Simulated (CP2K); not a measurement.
# ZrO2 (Cubic zirconia) at PBE/SZV: moving one setting at a time, part 2 of 2

Which settings matter? One reference run, then one change at a time; some changes are unwise on purpose.

CP2K 2026.2. Earlier steps stand in the parts before.

## (6) Change: CUTOFF = 1000

The COD entry's cell or inner coordinates are ideal or old and differ from later refinements, so a difference from it is no clean test against experiment.

Contents of run.inp:

```
&GLOBAL
 PROJECT run
 RUN_TYPE ENERGY_FORCE
 PRINT_LEVEL LOW
&END GLOBAL
&FORCE_EVAL
 METHOD QS
 STRESS_TENSOR ANALYTICAL
 &DFT
  BASIS_SET_FILE_NAME BASIS_MOLOPT
  POTENTIAL_FILE_NAME GTH_POTENTIALS
  &QS
   EXTRAPOLATION USE_GUESS
  &END QS
  &MGRID
   CUTOFF 1000
   REL_CUTOFF 50
  &END MGRID
  &XC
   &XC_FUNCTIONAL PBE
   &END XC_FUNCTIONAL
  &END XC
  &KPOINTS
   SCHEME MONKHORST-PACK 5 5 5
   SYMMETRY F
   FULL_GRID F
  &END KPOINTS
  &SCF
   ADDED_MOS 9
   EPS_SCF 1e-6
   MAX_SCF 80
   &DIAGONALIZATION
   &END DIAGONALIZATION
   &MIXING
    METHOD BROYDEN_MIXING
    ALPHA 0.3
   &END MIXING
   &SMEAR
    METHOD FERMI_DIRAC
    ELECTRONIC_TEMPERATURE [K] 232
   &END SMEAR
   &PRINT
    &ITERATION_INFO
    &END ITERATION_INFO
   &END PRINT
  &END SCF
  &PRINT
   &BAND_STRUCTURE
    FILE_NAME bands.bs
    ADDED_MOS 6
    &KPOINT_SET
     UNITS B_VECTOR
     SPECIAL_POINT 0.00000000 0.00000000 0.00000000
     NPOINTS 0
    &END KPOINT_SET
    &KPOINT_SET
     UNITS B_VECTOR
     SPECIAL_POINT 0.50000000 0.00000000 0.50000000
     NPOINTS 0
    &END KPOINT_SET
    &KPOINT_SET
     UNITS B_VECTOR
     SPECIAL_POINT 0.62500000 0.25000000 0.62500000
     NPOINTS 0
    &END KPOINT_SET
    &KPOINT_SET
     UNITS B_VECTOR
     SPECIAL_POINT 0.37500000 0.37500000 0.75000000
     NPOINTS 0
    &END KPOINT_SET
    &KPOINT_SET
     UNITS B_VECTOR
     SPECIAL_POINT 0.50000000 0.50000000 0.50000000
     NPOINTS 0
    &END KPOINT_SET
    &KPOINT_SET
     UNITS B_VECTOR
     SPECIAL_POINT 0.50000000 0.25000000 0.75000000
     NPOINTS 0
    &END KPOINT_SET
    &KPOINT_SET
     UNITS B_VECTOR
     SPECIAL_POINT 0.00000000 0.50000000 0.50000000
     NPOINTS 0
    &END KPOINT_SET
   &END BAND_STRUCTURE
  &END PRINT
 &END DFT
 &SUBSYS
  &CELL
   A 3.59876852 0.00000000 0.00000000
   B 1.79938426 3.11662496 0.00000000
   C 1.79938426 1.03887499 2.93838219
  &END CELL
  &COORD
   SCALED
   Zr -0.00000000 0.00000000 0.00000000
   O 0.25000000 0.25000000 0.25000000
   O 0.75000000 0.75000000 0.75000000
  &END COORD
  &KIND Zr
   BASIS_SET SZV-MOLOPT-SR-GTH
   POTENTIAL GTH-PBE
  &END KIND
  &KIND O
   BASIS_SET SZV-MOLOPT-SR-GTH
   POTENTIAL GTH-PBE
  &END KIND
 &END SUBSYS
 &PRINT
  &STRESS_TENSOR
  &END STRESS_TENSOR
  &FORCES
  &END FORCES
 &END PRINT
&END FORCE_EVAL
```

On the command line:

```sh
$ cp2k.psmp -i run.inp
```

Standard output, shortened:

```text
[...]
 CP2K| version string:                                       CP2K version 2026.2
[...]
                             - Atoms:                                          3
[...]
                             - Spherical basis functions:                     18
[...]
 Number of electrons:                                                         24
[...]
     1 NoMix/Diag. 0.30E+00    0.8     1.93698902       -79.6010686543 -7.96E+01
[...]
    11 Broy./Diag. 0.30E+00    1.4     0.00000002       -79.2938265507  3.03E-07
  *** SCF run converged in    11 steps ***
[...]
  Overlap energy of the core charge distribution:               0.00000000000053
  Self energy of the core charge distribution:               -169.48145674403702
  Core Hamiltonian energy:                                     44.43593131323516
  Hartree energy:                                              59.04327050295547
  Exchange-correlation energy:                                -13.29157162284185
  Electronic entropic energy:                                  -0.00000000000031
  Fermi energy:                                                 0.47757438401510
  Total energy:                                               -79.29382655068801
  Total energy (extrapolated to T->0):                        -79.29382655068785
[...]
 ENERGY| Total FORCE_EVAL ( QS ) energy [hartree]            -79.293824335973639
 FORCES| Atomic forces [hartree/bohr]
 FORCES|   Atom     x               y               z               |f|
 FORCES|      1 -2.44784793E-14  3.87208903E-08  3.21568326E-08   5.03325861E-08
 FORCES|      2 -2.75667444E-09  6.47939205E-08  4.65268524E-08   7.98160346E-08
 FORCES|      3  2.75666391E-09 -1.03505972E-07 -7.86869449E-08   1.30048916E-07
 FORCES| Sum    -3.50167136E-14  8.83917456E-12 -3.25998664E-12
 FORCES| Total atomic force                                       9.42123909E-12
 STRESS| Analytical stress tensor [bar]
 STRESS|                        x                   y                   z
 STRESS|      x        8.25929444084E+04   4.93022223914E-01   3.48619391474E-01
 STRESS|      y        4.93022223914E-01   8.25955264711E+04  -1.70176612505E+00
 STRESS|      z        3.48619391474E-01  -1.70176612505E+00   8.25974069496E+04
 STRESS| 1/3 Trace                                             8.25952926097E+04
 STRESS| Determinant                                           5.63463628625E+14
[...]
```

Run time: 18 s. Hardware: 2 threads of Arm Neoverse V1, shared host; peak memory 0.36 GiB.

Against the reference run the gap moves by 0.00 eV and the energy by -0.2 meV/atom.

## (7) Change: XC_FUNCTIONAL = BP

Changes to run.inp since step 6:

```diff
@@ -15,3 +15,3 @@
   &MGRID
-   CUTOFF 1000
+   CUTOFF 500
    REL_CUTOFF 50
@@ -19,3 +19,3 @@
   &XC
-   &XC_FUNCTIONAL PBE
+   &XC_FUNCTIONAL BP
    &END XC_FUNCTIONAL
```

On the command line:

```sh
$ cp2k.psmp -i run.inp
```

Standard output, shortened:

```text
[...]
 CP2K| version string:                                       CP2K version 2026.2
[...]
                             - Atoms:                                          3
[...]
                             - Spherical basis functions:                     18
[...]
 Number of electrons:                                                         24
[...]
     1 NoMix/Diag. 0.30E+00    0.5     1.93916478       -79.7075721428 -7.97E+01
[...]
    11 Broy./Diag. 0.30E+00    0.8     0.00000005       -79.4031355255  7.97E-09
  *** SCF run converged in    11 steps ***
[...]
  Overlap energy of the core charge distribution:               0.00000000000053
  Self energy of the core charge distribution:               -169.48145674403702
  Core Hamiltonian energy:                                     44.43732173979431
  Hartree energy:                                              59.04218066448800
  Exchange-correlation energy:                                -13.40118118570716
  Electronic entropic energy:                                  -0.00000000000000
  Fermi energy:                                                 0.44580819234892
  Total energy:                                               -79.40313552546132
  Total energy (extrapolated to T->0):                        -79.40313552546132
[...]
 ENERGY| Total FORCE_EVAL ( QS ) energy [hartree]            -79.403133258423793
 FORCES| Atomic forces [hartree/bohr]
 FORCES|   Atom     x               y               z               |f|
 FORCES|      1  2.69793111E-14  3.87896126E-08  3.19749993E-08   5.02696193E-08
 FORCES|      2  1.44963901E-07  1.51160809E-07  1.07685617E-07   2.35500138E-07
 FORCES|      3 -1.44963974E-07 -1.89896282E-07 -1.39811444E-07   2.76807499E-07
 FORCES| Sum    -4.63542262E-14  5.41400939E-11 -1.50827396E-10
 FORCES| Total atomic force                                       1.60249978E-10
 STRESS| Analytical stress tensor [bar]
 STRESS|                        x                   y                   z
 STRESS|      x        8.21288404622E+04  -2.04809830509E-01  -1.44822492406E-01
 STRESS|      y       -2.04809830509E-01   8.21322338844E+04  -1.98621961600E+00
 STRESS|      z       -1.44822492406E-01  -1.98621961600E+00   8.21343148089E+04
 STRESS| 1/3 Trace                                             8.21317963851E+04
 STRESS| Determinant                                           5.54030871105E+14
[...]
```

Run time: 11 s. Hardware: 2 threads of Arm Neoverse V1, shared host; peak memory 0.24 GiB.

Totals of another method or basis aren't compared here.

## (8) Change: ALPHA = 1.5

Changes to run.inp since step 7:

```diff
@@ -19,3 +19,3 @@
   &XC
-   &XC_FUNCTIONAL BP
+   &XC_FUNCTIONAL PBE
    &END XC_FUNCTIONAL
@@ -35,3 +35,3 @@
     METHOD BROYDEN_MIXING
-    ALPHA 0.3
+    ALPHA 1.5
    &END MIXING
```

On the command line:

```sh
$ cp2k.psmp -i run.inp
```

Standard output, shortened:

```text
[...]
 CP2K| version string:                                       CP2K version 2026.2
[...]
                             - Atoms:                                          3
[...]
                             - Spherical basis functions:                     18
[...]
 Number of electrons:                                                         24
[...]
     1 NoMix/Diag. 0.15E+01    0.5     1.93697994       -79.6010585401 -7.96E+01
[...]
    12 Broy./Diag. 0.15E+01    0.8     0.00000009       -79.2938012709 -2.52E-06
  *** SCF run converged in    12 steps ***
[...]
  Overlap energy of the core charge distribution:               0.00000000000053
  Self energy of the core charge distribution:               -169.48145674403702
  Core Hamiltonian energy:                                     44.43588803804184
  Hartree energy:                                              59.04330586071315
  Exchange-correlation energy:                                -13.29153842564045
  Electronic entropic energy:                                  -0.00000000000031
  Fermi energy:                                                 0.47758018387922
  Total energy:                                               -79.29380127092226
  Total energy (extrapolated to T->0):                        -79.29380127092210
[...]
 ENERGY| Total FORCE_EVAL ( QS ) energy [hartree]            -79.293801353205367
 FORCES| Atomic forces [hartree/bohr]
 FORCES|   Atom     x               y               z               |f|
 FORCES|      1 -2.45528359E-14  3.87205317E-08  3.21683532E-08   5.03396714E-08
 FORCES|      2  4.20383332E-08  9.05499800E-08  6.47434009E-08   1.18988354E-07
 FORCES|      3 -4.20383014E-08 -1.29282542E-07 -9.69072152E-08   1.66949701E-07
 FORCES| Sum     7.30539620E-15 -1.20298279E-11  4.53885364E-12
 FORCES| Total atomic force                                       1.28576049E-11
 STRESS| Analytical stress tensor [bar]
 STRESS|                        x                   y                   z
 STRESS|      x        8.24553844992E+04   1.72950087984E+01   1.22294182343E+01
 STRESS|      y        1.72950087984E+01   8.24385651640E+04   5.15763462209E+00
 STRESS|      z        1.22294182343E+01   5.15763462209E+00   8.24355953188E+04
 STRESS| 1/3 Trace                                             8.24431816607E+04
 STRESS| Determinant                                           5.60356215793E+14
[...]
```

It took 11 s on 2 threads of Arm Neoverse V1, shared host; peak memory 0.24 GiB.

Against the reference run the gap moves by 0.00 eV and the energy by 0.0 meV/atom.

## (9) Results

What follows sums up all 2 parts.

| change | ends | gap (eV) | energy (meV/atom) | pressure (GPa) | time |
| --- | --- | --- | --- | --- | --- |
| none | converged | 2.06 | 0 | 8.2 | 10 s |
| REL_CUTOFF = 30 | converged | 0.00 | -0.3 | +0.1 | 8.8 s |
| KPOINTS = 4x4x4 | converged | 0.00 | +0.6 | 0.0 | 9.6 s |
| CUTOFF = 200 | converged | 0.00 | -11.1 | +0.3 | 10 s |
| CUTOFF = 1000 | converged | 0.00 | -0.2 | 0.0 | 18 s |
| XC_FUNCTIONAL = BP | converged | 0.00 | – | 0.0 | 11 s |
| ALPHA = 1.5 | converged | 0.00 | 0.0 | 0.0 | 11 s |

The first row holds values, the others changes from it. Keys are the program's: temperature in eV (tblite) or K (CP2K), cutoffs in Ry, CUTOFP in Å. Among the numerical settings, CUTOFF = 200 moves the energy most (-11.1 meV/atom). The runs test settings. The reference's gap and pressure are those of this cheap level and cell, not checked here against a higher level, and such methods can miss a gap or a metal outright.
